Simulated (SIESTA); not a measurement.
**CoO under changes of volume**

One of the cells (9.776 Å³/atom); the others are scaled copies at fixed shape and fractional positions:

```
CELL_PARAMETERS angstrom
-1.51799 1.51799 2.12120
1.51799 -1.51799 2.12120
1.51799 1.51799 -2.12120
ATOMIC_POSITIONS crystal
Co 0.00000 0.00000 0.00000
O 0.50000 0.50000 0.00000
```

| Item | Value |
| --- | --- |
| Program | SIESTA 5.4.2 |
| Functional | PBEsol |
| Potentials or basis | PseudoDojo 0.4 standard (PBEsol files) |
| Basis | DZP (energy shift 0.003 Ry; two zetas on semicore shells) |
| Grid cutoff | 800 Ry |
| Energy shift | 0.003 Ry |
| k mesh | 12 × 12 × 12 |
| Occupations | fermi-dirac, width 0.05 eV |
| Spin | collinear spin, ferromagnetic start |
| Starting moments | [2.0, 0.0] μB |

| volume (Å³/atom) | energy over the lowest point (meV/atom) | pressure (GPa) | moment (μB per cell) |
| --- | --- | --- | --- |
| 9.009 | 0.89 | 2.5 | 2.79 |
| 9.201 | 0.00 | -1.3 | 2.88 |
| 9.392 | 3.60 | -4.7 | 2.93 |
| 9.776 | 23.00 | -11.5 | 2.98 |
| 9.967 | 38.57 | -14.3 | 2.99 |
| 10.159 | ? | ? | ? |

**Question.** What does the run at 10.159 Å³/atom give?

**Answer.** Energy over the lowest point 57.31 meV/atom; pressure -16.8 GPa; moment 3.00 μB per cell.

Worked out: A Birch-Murnaghan fit of order 3 (a polynomial in V^(-2/3)) to the other rows has its minimum at 9.14 Å³/atom with B0 = V·E''(V) = 175 GPa (rough, since the energies scatter) at fixed shape and positions, which overstates the stiffness. It gives 57.85 meV/atom at 10.159 Å³/atom, against the run's 57.31, and -dE/dV = -17.6 GPa, against -16.8. A parabola through the other rows of the moment, of slope -0.162 μB per Å³/atom there, extrapolates to 2.96 μB, against the run's 3.00.

Energies are extrapolated to zero smearing.

Caveats: short orbitals over semicore shells can move pressures by several GPa; the basis of atomic orbitals isn't converged, which shifts pressures, moduli and gaps; a cell with one magnetic atom can't hold antiferromagnetic order, which such compounds often take.

Timing: 6 timed runs behind this (PBEsol single point; inputs of 2 atoms) needed 1.8 to 2.2 min of wall time each (median 1.9 min), on one thread of Arm Neoverse V2. Launch command of the longest: `siesta CoO.fdf > CoO.out 2>&1`. The hosts were shared, so the times are rough.
